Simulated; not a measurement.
# Mo2N (R-3m): a series of runs

One crystal, Mo2N, is run at these levels: PBEsol; tasks: single point.

All numbers are computed with an electronic-structure code; they aren't measurements. Logs are shortened: lines on timing, memory, paths and dates and some standing lists are left out, and cuts for length are marked.

### 1 The crystal as given

It takes space group R-3m (No. 166, trigonal). Conventional cell: a = 2.882 Å, b = 2.882 Å, c = 15.006 Å, α = 90.00°, β = 90.00°, γ = 120.00°. Around Mo (site symmetry 3m) lie 3 N at 2.15 Å. Around N (site symmetry -3m) lie 6 Mo at 2.15 Å.

The cell comes from a database or a generator and needn't be the stable form of this composition.

### 2 Single point, PBEsol, 11.27 Å³/atom (volume scaled by 0.94)

Contents of input.yaml:

```yaml
crystal:
  lattice:
    - [1.4113692324, 0.8148544062, 4.8999838277]
    - [-1.4113692324, 0.8148544062, 4.8999838277]
    - [0.0, -1.6297088125, 4.8999838277]
  atoms:
    - { symbol: Mo, position: [0.75710852, 0.75710852, 0.75710852] }
    - { symbol: Mo, position: [0.24289148, 0.24289148, 0.24289148] }
    - { symbol: "N", position: [0.0, 0.0, 0.0] }
kpoints:
  mp_grid: { grid: [11, 11, 11] }
scf:
  occupations: { method: fermi_dirac, width: 0.05 }
hamiltonian:
  xc: pbesol
  pseudopotentials: { kind: all_electron, lapw: { basis_error: 0.001 } }
output:
  forces: true
  stress: true
  eigenvalues: true
```

Potentials or basis: all-electron LAPW, scalar-relativistic.

Started as:

```bash
dft run input.yaml --threads 2 --pin off --max-ram 8192MiB --backend cpu --events-out ev --progress --plain --runs-dir out
```

Log:

```text
Warning: RAYON_NUM_THREADS=2 ignored (pool sized by the plan → 2); use --threads N
LAPW: plane waves up to 9.580 Å⁻¹, error target 1.0e-3 eV per atom; small_component_spin mean_spin; N in spheres of 0.944 Å, 7 of its electrons in bands, Dirac shells []; Mo in spheres of 1.159 Å, 32 of its electrons in bands, Dirac shells [] (how accurate: hamiltonian.pseudopotentials.lapw.basis_error, Limitations)
Engine: dft, aarch64-unknown-linux-gnu
Pseudopotentials: kind: all_electron
Pseudopotential: Mo, LAPW, valence charge 32, lapw/all_electron/scalar/gaussian/Mo, Koelling and Harmon's equation, gaussian nucleus
Pseudopotential: N, LAPW, valence charge 7, lapw/all_electron/scalar/gaussian/N, Koelling and Harmon's equation, gaussian nucleus
Functional definition: PBEsol
  exchange = pbesol_x
  correlation = pbesol_c
Crystal: 3 atoms, lattice volume = 33.812 Å³
Basis set: ecut = 349.6604378574485 eV, 501 PW (Γ), FFT grids on a1−a3, a2−a3, a3, exchange–correlation at level 2
Bands: 43, of which v1, the nominal top of the filled ones, is band 36 counted from 1 (35 counted from 0)
Symmetry: 12 space group operations
Space group: R-3m (ITA 166), of the structure as read, at distance tolerance 3.2e-5 Å
k-points: 146 of 1331
Non-local potential: Mo, projectors of the file, none
Non-local potential: N, projectors of the file, none
Initial density: superposition of atomic densities (chi_scale 0.1, normalization cell, long waves kept (reshape's long-wave potential 0.10 eV rms))
Initial wavefunctions: plane waves of lowest kinetic energy (no species holds an atomic orbital)
Functional: x = pbesol(κ = 0.804, μ = 0.12345679012345678), c = pbesol(β = 0.046)
iter 1 solved again at ethr=9.24e-3 eV; its pass at ethr=1.00e-1 eV (dr2=6.56e0 eV) is discarded
SCF iter   1: F=—  HF=-221727.445969 eV  |F-HF|=—  |Δ(HF+E_count)|=         —  Δρ=1.36e-1  dr2=6.56e0  ethr=9.24e-3  ⟨swp⟩=2.0  Hψ=41055  notcnv=0
preconditioner: auto → Kerker (q_TF=auto, 3.087 Å⁻¹)  [metal: Δε(μ)=0.001 eV  Ē_g=10.576 eV  σ=0.050 eV  W_gap=0.01  n_scr=22 (ndim 8)  ℏωp=26.3 eV  f_vac=0.000  D(μ)=2.18/eV (n_scr^D=28)]
SCF iter   2: F=—  HF=-221724.571292 eV  |F-HF|=—  |Δ(HF+E_count)|=    2.87e0  Δρ=3.48e-2  dr2=6.88e-1  ethr=9.24e-3  ⟨swp⟩=2.5  Hψ=17171  notcnv=0
SCF iter   3: F=—  HF=-221724.403435 eV  |F-HF|=—  |Δ(HF+E_count)|=   1.68e-1  Δρ=3.54e-2  dr2=4.95e-1  ethr=9.69e-4  ⟨swp⟩=2.0  Hψ=19856  notcnv=0
SCF iter   4: F=—  HF=-221724.311944 eV  |F-HF|=—  |Δ(HF+E_count)|=         —  Δρ=1.12e-2  dr2=6.35e-2  ethr=6.98e-4  ⟨swp⟩=2.0  Hψ=18662  notcnv=0
the basis was enlarged: its passes take 413.5 KiB over the memory plan, 2 of 2 planned eigensolver slots
iter 5 solved again at ethr=5.51e-6 eV; its pass at ethr=8.94e-5 eV (dr2=3.92e-3 eV) is discarded
SCF iter   5: F=—  HF=-221724.305123 eV  |F-HF|=—  |Δ(HF+E_count)|=   6.82e-3  Δρ=2.70e-3  dr2=3.90e-3  ethr=5.51e-6  ⟨swp⟩=2.0  Hψ=32325  notcnv=0
SCF iter   6: F=—  HF=-221724.303508 eV  |F-HF|=—  |Δ(HF+E_count)|=   1.62e-3  Δρ=8.50e-4  dr2=3.26e-4  ethr=5.50e-6  ⟨swp⟩=2.0  Hψ=18839  notcnv=0
SCF iter   7: F=—  HF=-221724.303407 eV  |F-HF|=—  |Δ(HF+E_count)|=   1.00e-4  Δρ=2.86e-4  dr2=2.50e-5  ethr=4.59e-7  ⟨swp⟩=2.0  Hψ=18846  notcnv=0
SCF iter   8: F=—  HF=-221724.303394 eV  |F-HF|=—  |Δ(HF+E_count)|=   1.33e-5  Δρ=8.99e-5  dr2=5.62e-6  ethr=3.53e-8  ⟨swp⟩=2.3  Hψ=18892  notcnv=0
SCF iter   9: F=—  HF=-221724.303393 eV  |F-HF|=—  |Δ(HF+E_count)|=   9.69e-7  Δρ=4.65e-5  dr2=1.34e-6  ethr=7.92e-9  ⟨swp⟩=2.0  Hψ=18840  notcnv=0
SCF iter  10: F=-221724.303393 eV  HF=-221724.303393 eV  |F-HF|=3.29e-8  |Δ(HF+E_count)|=   4.42e-7  Δρ=8.26e-6  dr2=3.64e-8  ethr=1.88e-9  ⟨swp⟩=2.0  Hψ=18840  notcnv=0
SCF 1 converged in 10 iterations: F = -221724.303393 eV  dr2 = 3.64e-8
SCF converged after 10 iterations
Free energy (F): -221724.303393 eV
Harris-Foulkes:  -221724.303393 eV  (|F-HF|=3.29e-8)
Internal energy: -221724.290746 eV  (E = F + TS)
E sigma→0 (E₀):  -221724.297069 eV
Entropy (-TS):   -0.012647 eV (-4.216 meV/atom)
Fermi energy:    24.363497 eV
--- Per-component energies (eV) ---
  E_band       = -10543.780824
  E_kinetic    = 229706.031808
  E_xc         = -6808.735848
  E_electrostatic = -444621.586707  (all electrons and nuclei)
  E_smearing   = -0.012647  (= −TS)
  E_closure    = 0.000000  (closes the sum)
  E_atoms      = -221691.097710  (free atoms, spherical and without spin; not in F)
  Σ components = -221724.303393   (vs F -221724.303393, Δ=0.00e0)
  Basis errors (estimates in eV, not in F): energy 3.9e-4 per atom: plane waves 3.5e-4 (2.0e-4 summed), levels above the bands 1.1e-92, relativity 2.0e-8, radial functions 4.3e-5, core shells 8.9e-11; eigenvalues (radial functions only) 1.6e-6; not estimated: angular momenta, meshes, grids; target (lapw.basis_error) 1.0e-3; muffin-tin radii N 0.944 Å, Mo 1.159 Å
--- Forces (eV/Å), atoms counted from 1 ---
  atom   1  Mo    -0.00000000    -0.00000000     0.04468247
  atom   2  Mo    -0.00000000     0.00000000    -0.04468247
  atom   3  N      0.00000000     0.00000000     0.00000000
  max |Σ_I F_I| component: 1.39e-17 eV/Å
--- Stress (GPa, compression-positive) ---
       16.289095       0.000000       0.000000
        0.000000      16.289095       0.000000
        0.000000       0.000000      11.937792
  P = ⅓ Tr σ = 14.8387 GPa (148.387 kbar)
--- Band table (eV; the first three rows and the last of 146) ---
  k-point 0: bands = ["-448.3420", "-448.3420", "-352.3147", "-351.3112", "-351.3112", "-351.3112", "-351.3112", "-351.3059", "-351.3059", "-193.4859", "-193.4859", "-193.4859", "-193.4859", "-193.4653", "-193.4653", "-193.4653", "-193.4653", "-193.4589", "-193.4589", "-37.0245", "-36.8393", "-11.7856", "-10.5926", "-10.5713", "-10.5713", "-10.4444", "-10.4444", "7.2203", "16.1906", "18.9142", "18.9142", "20.2579", "22.4436", "22.7500", "22.7500", "23.8725", "24.8709", "24.8709", "25.3886", "25.3886", "28.2986", "28.2986", "31.3594"]
  k-point 1: bands = ["-448.3420", "-448.3420", "-352.3147", "-351.3112", "-351.3112", "-351.3112", "-351.3112", "-351.3059", "-351.3059", "-193.4859", "-193.4859", "-193.4859", "-193.4859", "-193.4653", "-193.4653", "-193.4653", "-193.4653", "-193.4589", "-193.4589", "-37.0081", "-36.8301", "-11.7460", "-10.6929", "-10.5915", "-10.5690", "-10.5430", "-10.4656", "7.3150", "16.3800", "18.4357", "18.9455", "20.5753", "22.4368", "22.6086", "22.9468", "23.1861", "24.7564", "24.8850", "25.5722", "25.9785", "28.1244", "28.4358", "32.2227"]
  k-point 2: bands = ["-448.3420", "-448.3420", "-352.3147", "-351.3112", "-351.3112", "-351.3112", "-351.3112", "-351.3059", "-351.3059", "-193.4859", "-193.4859", "-193.4859", "-193.4859", "-193.4653", "-193.4653", "-193.4653", "-193.4653", "-193.4589", "-193.4589", "-36.9632", "-36.8060", "-11.6344", "-10.9282", "-10.8037", "-10.6451", "-10.5950", "-10.5222", "7.5499", "16.8044", "17.6720", "18.9844", "20.8095", "21.8456", "22.4503", "22.7123", "23.4302", "24.8634", "24.9047", "25.7524", "27.1728", "28.0968", "28.8575", "33.9680"]
  k-point 145: bands = ["-448.3420", "-448.3420", "-352.3147", "-351.3112", "-351.3112", "-351.3112", "-351.3112", "-351.3059", "-351.3059", "-193.4859", "-193.4859", "-193.4859", "-193.4859", "-193.4653", "-193.4653", "-193.4653", "-193.4653", "-193.4589", "-193.4589", "-36.9666", "-36.8727", "-11.3433", "-11.0802", "-10.6235", "-10.5801", "-10.5398", "-10.4773", "7.5216", "16.1501", "18.8174", "19.1318", "20.1006", "21.7122", "22.3152", "23.0209", "23.7017", "23.9196", "25.1309", "25.7847", "26.4459", "28.4109", "28.6689", "29.9024"]
```

It took 39 s on 2 threads of Arm Neoverse V2, shared host; peak memory 0.77 GiB.

What came out:

| Item | Value |
| --- | --- |
| Free energy | -221724.3034 eV |
| Pressure | 14.8 GPa |
| Largest force | 0.045 eV/Å |
| Band gap on the k mesh | none (metal or under the smearing width) |

### 3 Single point, PBEsol, 11.51 Å³/atom (volume scaled by 0.96)

input.yaml: that of step 2 with these lines changed.

```diff
@@ -2,5 +2,5 @@
   lattice:
-    - [1.4113692324, 0.8148544062, 4.8999838277]
-    - [-1.4113692324, 0.8148544062, 4.8999838277]
-    - [0.0, -1.6297088125, 4.8999838277]
+    - [1.4213087798, 0.8205930066, 4.934491893]
+    - [-1.4213087798, 0.8205930066, 4.934491893]
+    - [0.0, -1.6411860133, 4.934491893]
   atoms:
```

Potentials or basis: all-electron LAPW, scalar-relativistic.

Started as:

```bash
dft run input.yaml --threads 2 --pin off --max-ram 8192MiB --backend cpu --events-out ev --progress --plain --runs-dir out
```

Run time: 39 s. Hardware: 2 threads of Arm Neoverse V2, shared host; peak memory 0.77 GiB.

Results (log left out):

- Free energy: -221724.3515 eV
- Pressure: 6.7 GPa
- Largest force: 0.074 eV/Å
- Band gap on the k mesh: none (metal or under the smearing width)

### 4 Single point, PBEsol, 11.75 Å³/atom (volume scaled by 0.98)

input.yaml: that of step 3 with these lines changed.

```diff
@@ -2,5 +2,5 @@
   lattice:
-    - [1.4213087798, 0.8205930066, 4.934491893]
-    - [-1.4213087798, 0.8205930066, 4.934491893]
-    - [0.0, -1.6411860133, 4.934491893]
+    - [1.4311112191, 0.8262524475, 4.968523947]
+    - [-1.4311112191, 0.8262524475, 4.968523947]
+    - [0.0, -1.6525048952, 4.968523947]
   atoms:
```

Started as:

```bash
dft run input.yaml --threads 2 --pin off --max-ram 8192MiB --backend cpu --events-out ev --progress --plain --runs-dir out
```

Wall time 38 s (2 threads of Arm Neoverse V2, shared host); peak memory 0.77 GiB.

The run converged. Its results:

| Quantity | Value |
| --- | --- |
| Free energy | -221724.3652 eV |
| Pressure | -0.5 GPa |
| Largest force | 0.182 eV/Å |
| Band gap on the k mesh | none (metal or under the smearing width) |

### 5 Single point, PBEsol, 11.99 Å³/atom

input.yaml: that of step 4 with these lines changed.

```diff
@@ -2,5 +2,5 @@
   lattice:
-    - [1.4311112191, 0.8262524475, 4.968523947]
-    - [-1.4311112191, 0.8262524475, 4.968523947]
-    - [0.0, -1.6525048952, 4.968523947]
+    - [1.4407811828, 0.8318354037, 5.0020960731]
+    - [-1.4407811828, 0.8318354037, 5.0020960731]
+    - [0.0, -1.6636708075, 5.0020960731]
   atoms:
```

Started as:

```bash
dft run input.yaml --threads 2 --pin off --max-ram 8192MiB --backend cpu --events-out ev --progress --plain --runs-dir out
```

It took 38 s on 2 threads of Arm Neoverse V2, shared host; peak memory 0.77 GiB.

It converged, with:

```
Free energy            : -221724.3480 eV
Pressure               : -7.0 GPa
Largest force          : 0.280 eV/Å
Band gap on the k mesh : none (metal or under the smearing width)
```

### 6 Single point, PBEsol, 12.23 Å³/atom (volume scaled by 1.02)

input.yaml: that of step 5 with these lines changed.

```diff
@@ -2,5 +2,5 @@
   lattice:
-    - [1.4407811828, 0.8318354037, 5.0020960731]
-    - [-1.4407811828, 0.8318354037, 5.0020960731]
-    - [0.0, -1.6636708075, 5.0020960731]
+    - [1.4503230581, 0.837344408, 5.0352235026]
+    - [-1.4503230581, 0.837344408, 5.0352235026]
+    - [0.0, -1.6746888161, 5.0352235026]
   atoms:
```

Potentials or basis: all-electron LAPW, scalar-relativistic.

Started as:

```bash
dft run input.yaml --threads 2 --pin off --max-ram 8192MiB --backend cpu --events-out ev --progress --plain --runs-dir out
```

It took 39 s on 2 threads of Arm Neoverse V2, shared host; peak memory 0.77 GiB.

Results (log left out):

```
Free energy            : -221724.3032 eV
Pressure               : -12.8 GPa
Largest force          : 0.368 eV/Å
Band gap on the k mesh : none (metal or under the smearing width)
```

### 7 Single point, PBEsol, 12.47 Å³/atom (volume scaled by 1.04)

input.yaml: that of step 6 with these lines changed.

```diff
@@ -2,5 +2,5 @@
   lattice:
-    - [1.4503230581, 0.837344408, 5.0352235026]
-    - [-1.4503230581, 0.837344408, 5.0352235026]
-    - [0.0, -1.6746888161, 5.0352235026]
+    - [1.4597410042, 0.8427818617, 5.0679206753]
+    - [-1.4597410042, 0.8427818617, 5.0679206753]
+    - [0.0, -1.6855637235, 5.0679206753]
   atoms:
```

Started as:

```bash
dft run input.yaml --threads 2 --pin off --max-ram 8192MiB --backend cpu --events-out ev --progress --plain --runs-dir out
```

Run time: 39 s. Hardware: 2 threads of Arm Neoverse V2, shared host; peak memory 0.77 GiB.

It converged, with:

* Free energy: -221724.2337 eV
* Pressure: -18.0 GPa
* Largest force: 0.449 eV/Å
* Band gap on the k mesh: none (metal or under the smearing width)

### 8 Single point, PBEsol, 12.71 Å³/atom (volume scaled by 1.06)

input.yaml: that of step 7 with these lines changed.

```diff
@@ -2,5 +2,5 @@
   lattice:
-    - [1.4597410042, 0.8427818617, 5.0679206753]
-    - [-1.4597410042, 0.8427818617, 5.0679206753]
-    - [0.0, -1.6855637235, 5.0679206753]
+    - [1.4690389683, 0.8481500438, 5.1002012951]
+    - [-1.4690389683, 0.8481500438, 5.1002012951]
+    - [0.0, -1.6963000876, 5.1002012951]
   atoms:
```

Started as:

```bash
dft run input.yaml --threads 2 --pin off --max-ram 8192MiB --backend cpu --events-out ev --progress --plain --runs-dir out
```

Run time: 38 s. Hardware: 2 threads of Arm Neoverse V2, shared host; peak memory 0.77 GiB.

It converged, with:

- Free energy: -221724.1422 eV
- Pressure: -22.7 GPa
- Largest force: 0.522 eV/Å
- Band gap on the k mesh: none (metal or under the smearing width)

### 9 For comparison

An earlier run on the cell as given: functional PBEsol; potentials or basis all-electron LAPW, scalar-relativistic; cutoff 336 eV (chosen from the basis error); basis error allowed 0.001 eV/atom; k mesh 11 × 11 × 11; occupations fermi-dirac, width 0.05 eV; no spin polarisation.

* Pressure: -7.0 GPa
* Largest force: 0.280 eV/Å
* Band gap on the k mesh: none (metal or under the smearing width)
* Loewdin charges: Mo +0.38; N -0.61 e
